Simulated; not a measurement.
Crystal: WSeS, a slab with vacuum.

```xyz
6
Lattice="3.2478 0.0000 0.0000 -1.6239 2.8127 0.0000 0.0000 0.0000 22.7734" Properties=species:S:1:pos:R:3 pbc="T T T"
W     0.0000    1.8751   10.2781
W     0.0000    0.0000    3.4285
Se    0.0000    0.0000    8.5902
Se    0.0000    0.0000   11.9647
S     0.0000    1.8751    4.9669
S     0.0000    1.8751    1.8912
```

Base run:

* Program: an electronic-structure code
* Functional: PBE0
* Potentials or basis: built-in PAW
* Cutoff: 420 eV
* Density cutoff: 1680 eV
* k mesh: 6 × 6 × 2
* Occupations: fixed
* Spin: no spin polarisation

Its results: band gap on the k mesh 1.83 eV, direct; largest force 0.239 eV/Å.

The run is repeated on the same cell with these changes: functional from PBE0 to HSE06; level from pbe0 to hse06. What comes out?

Band gap on the k mesh 1.18 eV, direct; largest force 0.252 eV/Å.

Caveats: spin-orbit coupling is left out, which moves the levels of the heavy elements; the PAW data sets come from PBE, with cores solved anew for the run's functional, which leaves a small shift of forces and pressure.

Not every run made on this cell is shown here.

Wall time of the runs with 6 atoms in the input: PBE0 band structure, 65 s; HSE06 band structure, 77 s. They ran on one NVIDIA H100 GPU, with 2 threads of AMD EPYC 7R13 (Zen 3). The times give a sense of scale, and aren't a controlled comparison. The hosts were shared, so the times are rough. The program was a development build.
